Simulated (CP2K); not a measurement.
## YTe under changes of volume

One of the cells (28.094 Å³/atom); the others are scaled copies at fixed shape and fractional positions:

```
Te Y
1.0
     4.29921    0.00000    0.00000
     2.14960    3.72322    0.00000
     2.14960    1.24107    3.51029
Te Y
1 1
Direct
  0.00000 0.00000 0.00000
  0.50000 0.50000 0.50000
```

```yaml
Program: CP2K 2026.2
Functional: PBE
Potentials_or_basis: POTENTIAL_UZH Te GTH-PBE-q6, Y GTH-PBE-q11; TZVP-MOLOPT-PBE-GTH basis
Density_cutoff: 6123 eV
k_mesh: 8 × 8 × 8
Occupations: fermi-dirac, width 0.05 eV
Spin: no spin polarisation
```

```csv
volume (Å³/atom),energy over the lowest point (meV/atom),pressure (GPa)
26.409,74.13,8.6
26.971,47.35,6.7
27.533,?,?
28.094,12.92,3.3
28.656,4.04,1.8
29.218,0.00,0.5
29.780,0.33,-0.7
```

**Question.** What does the run at 27.533 Å³/atom give?

**Answer.** Energy over the lowest point 27.16 meV/atom; pressure 4.9 GPa.

Worked out: A Birch-Murnaghan fit of order 3 (a polynomial in V^(-2/3)) to the other rows has its minimum at 29.45 Å³/atom with B0 = V·E''(V) = 63 GPa and B' = 4.3. It gives 27.15 meV/atom at 27.533 Å³/atom, against the run's 27.16, and -dE/dV = 4.9 GPa, against 4.9.

Energies are extrapolated to zero smearing.

Caveats: the basis of atomic orbitals isn't converged, which shifts pressures, moduli and gaps.

Cost: 7 timed runs behind this (PBE single point; inputs of 2 atoms) took 48 to 70 s of wall time each (median 61 s), on one thread of Arm Neoverse V2. Launch command: `OMP_NUM_THREADS=1 cp2k.psmp -i yte_eos.inp -o yte_eos.out`. The hosts were shared with other jobs.
